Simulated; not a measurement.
**ZnPt₃: how the free axis answers a strain**

ZnPt₃, Pm-3m, a = 3.875 Å. The structure is a COD entry; whether it is the stable form wasn't checked. The program: PBEsol, PAW, 420 eV, Γ-centred 14×14×14 mesh on 4 atoms, Gaussian smearing 0.10 eV; no spin polarisation. Series: biaxial strain in the a-b plane, c and atoms relaxed; x is the strain in per cent. y is the change of c in per cent of 3.875 Å.

| x (%) | y (%) |
| --- | --- |
| -3.0 | ? |
| -2.0 | 2.69 |
| -1.0 | 1.35 |
| 0.0 | 0.00 |
| 1.0 | -1.33 |
| 2.0 | -2.69 |
| 3.0 | -4.09 |

Q: Fit y = c1 x + c2 x² to the other rows, say what c1 measures, and predict the missing y.

A: Least squares on the rows shown. y = −1.348 x − 0.003324 x². With no stress along c, c1 = −2C12/C11 = -1.348. At x = -3.0 the fit asked for gives 4.01 %. The run gave 4.01 %, the same to the digits shown.

Spin–orbit coupling is left out, which can shift energies with elements as heavy as these.

Wall times with 4 atoms in the input, where recorded: PBEsol single point, 13 s; PBEsol cell relaxation (6 runs), 3.2 to 3.7 min each. They ran on one thread of Arm Neoverse V1. This isn't a like-for-like benchmark. The hosts were shared with other jobs. The program was a development build.
